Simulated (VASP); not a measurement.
# Fe3Se4 under changes of volume

One of the cells (17.318 Å³/atom); the others are scaled copies at fixed shape and fractional positions:

```xyz
7
Lattice="3.4879 0.0000 0.0000 -1.7439 3.0206 0.0000 0.0000 0.0000 11.5067" Properties=species:S:1:pos:R:3 pbc="T T T"
Se    0.0000    2.0137    9.9453
Se    1.7439    1.0069    1.5614
Se    1.7439    1.0069    7.2624
Se    0.0000    2.0137    4.2444
Fe    0.0000    0.0000    8.6790
Fe    0.0000    0.0000    5.7534
Fe    0.0000    0.0000    2.8277
```

The cell comes from a database or a generator and needn't be the stable form of this composition.

```yaml
Program: VASP 6.6.1
Functional: PBE
Potentials_or_basis: VASP PAW PBE potentials, release 64 (Se, Fe)
Cutoff: 520 eV
k_mesh: 9 × 9 × 3
Occupations: fermi-dirac, width 0.05 eV
Spin: collinear spin, ferromagnetic start
Starting_moments: "[0.0, 0.0, 0.0, 0.0, 3.0, 3.0, 3.0] μB"
```

```tsv
volume (Å³/atom)	energy over the lowest point (meV/atom)	pressure (GPa)	moment (μB per cell)	largest force (eV/Å)
16.612	?	?	?	?
16.965	6.09	3.8	5.02	0.282
17.318	0.00	1.7	5.18	0.094
18.025	0.29	-1.8	5.51	0.250
18.379	5.85	-3.3	5.63	0.406
```

Question: What does the run at 16.612 Å³/atom give?

Answer: Energy over the lowest point 17.31 meV/atom; pressure 6.1 GPa; moment 4.83 μB per cell; largest force 0.485 eV/Å.

Worked out: A Birch-Murnaghan fit of order 2 (a polynomial in V^(-2/3)) to the other rows has its minimum at 17.65 Å³/atom with B0 = V·E''(V) = 88 GPa at fixed shape and positions, which overstates the stiffness. It gives 16.87 meV/atom at 16.612 Å³/atom, against the run's 17.31, and -dE/dV = 6.0 GPa, against 6.1. A parabola through the other rows of the moment, of slope 0.553 μB per Å³/atom there, extrapolates to 4.83 μB, against the run's 4.83.

Energies are extrapolated to zero smearing.

Caveats: this functional lacks dispersion, which binds the layers, so the pressure and a relaxed spacing across them are unreliable; only a ferromagnetic start was run, and an antiferromagnetic order may lie lower in energy.

Run times: 5 timed runs behind this (PBE equation of state; inputs of 7 atoms) took 8 to 9.5 min of wall time each (median 8.5 min), on one MPI rank of Intel Xeon Platinum 8488C (Sapphire Rapids). Launch command: `mpirun -np 1 vasp_std > vasp.out`. The hosts were shared, so the times are rough.
